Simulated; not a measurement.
Input and command of a calculation (plane waves; scalar-relativistic PAW potentials unless the input names others):

```yaml
crystal:
  lattice:
    - [4.1681541142, 0.0, 0.0]
    - [0.0, 4.1681541142, 0.0]
    - [0.0, 0.0, 3.8706344163]
  atoms:
    - { symbol: Sr, position: [0.0, 0.0, 0.0] }
    - { symbol: Nb, position: [0.5, 0.5, 0.5] }
    - { symbol: "N", position: [0.5, 0.5, 0.0] }
    - { symbol: O, position: [0.5, 0.0, 0.5] }
    - { symbol: O, position: [0.0, 0.5, 0.5] }
basis:
  ecutwfc: 420
  ecutrho_ratio: 0
kpoints:
  mp_grid: { grid: [14, 14, 14] }
hamiltonian:
  xc: pbe
scf:
  occupations: { method: gaussian, width: 0.15 }
  max_iter: 75
output:
  forces: true
  eigenvalues: true
  stress: true
```

```bash
dft run input.yaml --threads 1 --pin off --max-ram 2560MiB --backend cpu --events-out ev --progress --plain --runs-dir out
```

Task: What is wrong with this input?

Result: The program refuses it, because of a density cutoff too low for products of the waves, which reach up to 4 times the waves' cutoff (basis.ecutrho_ratio: not typed → 0). Without that key it is accepted.

Abridged log:
```
Error: invalid value for `basis.ecutrho_ratio`: must be in [1, 1024]; got 0
```